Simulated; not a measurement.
Set up this calculation, as the native input.

```
Task                                : band structure
Functional                          : PBEsol
Potentials or basis                 : built-in PAW
Cutoff                              : 420 eV (not typed: the program's choice for these potentials)
k mesh                              : 7 × 7 × 7
Occupations                         : fermi-dirac, width 0.05 eV
Spin                                : non-collinear spin, ferromagnetic start, spin-orbit coupling
Starting moments                    : [[0.0, 0.0, 0.0], [0.0, 0.0, 0.0], [0.0, 0.0, 2.0], [0.0, 0.0, 2.0], [0.0, 0.0, 2.0], [0.0, 0.0, 2.0]] μB
Path                                : [["G", "X", "W", "K", "G", "L", "U", "W", "L", "K"], ["U", "X"]]
Points for each segment of the path : 14
```

NbCo2:

```
CELL_PARAMETERS angstrom
0.00000 3.38700 3.38700
3.38700 0.00000 3.38700
3.38700 3.38700 0.00000
ATOMIC_POSITIONS crystal
Nb 0.75000 0.75000 0.75000
Nb 0.50000 0.50000 0.50000
Co 0.12500 0.62500 0.12500
Co 0.12500 0.12500 0.62500
Co 0.62500 0.12500 0.12500
Co 0.12500 0.12500 0.12500
```

These files were run (other wordings do the same):

input.yaml

```yaml
crystal:
  lattice:
    - [0.0, 3.387, 3.387]
    - [3.387, 0.0, 3.387]
    - [3.387, 3.387, 0.0]
  atoms:
    - { symbol: Nb, position: [0.75, 0.75, 0.75] }
    - { symbol: Nb, position: [0.5, 0.5, 0.5] }
    - { symbol: Co, position: [0.125, 0.625, 0.125], spin: 2.0, spin_axis: [0.0, 0.0, 2.0] }
    - { symbol: Co, position: [0.125, 0.125, 0.625], spin: 2.0, spin_axis: [0.0, 0.0, 2.0] }
    - { symbol: Co, position: [0.625, 0.125, 0.125], spin: 2.0, spin_axis: [0.0, 0.0, 2.0] }
    - { symbol: Co, position: [0.125, 0.125, 0.125], spin: 2.0, spin_axis: [0.0, 0.0, 2.0] }
hamiltonian:
  xc: pbesol
  pseudopotentials: { kind: paw_fr }
magnetization:
  noncollinear: true
  spin_orbit: true
kpoints:
  mp_grid: { grid: [7, 7, 7] }
  band_path:
    path:
      - [[0.0, 0.0, 0.0], [0.5, 0.0, 0.5], [0.5, 0.25, 0.75], [0.375, 0.375, 0.75], [0.0, 0.0, 0.0], [0.5, 0.5, 0.5], [0.625, 0.25, 0.625], [0.5, 0.25, 0.75], [0.5, 0.5, 0.5], [0.375, 0.375, 0.75]]
      - [[0.625, 0.25, 0.625], [0.5, 0.0, 0.5]]
    npoints: 14
scf:
  occupations: { method: fermi_dirac, width: 0.05 }
  n_extra_bands: 15
output:
  forces: true
  stress: true
  eigenvalues: true
  fatbands: false
  write_density: true
  write_potential: true
  elf: true
  volumetric_format: npy
```

Potentials or basis: built-in PAW.

Launch:

```console
$ dft run input.yaml --threads 2 --pin off --max-ram 5632MiB --backend cpu --events-out ev --progress --plain --runs-dir out
```

It gave:

- Pressure: -12.8 GPa
- Band gap on the k mesh: none (metal or under the smearing width)
- Net moment: 0.89 μB per cell
- Absolute moment: 1.07 μB per cell

Caveat: the PAW data sets come from PBE, with cores solved anew for the run's functional, which leaves a small shift of forces and pressure; the thresholds are loose for stress.

It took 10 min on 2 threads of Arm Neoverse N1 (shared host), peak memory 1.6 GiB.
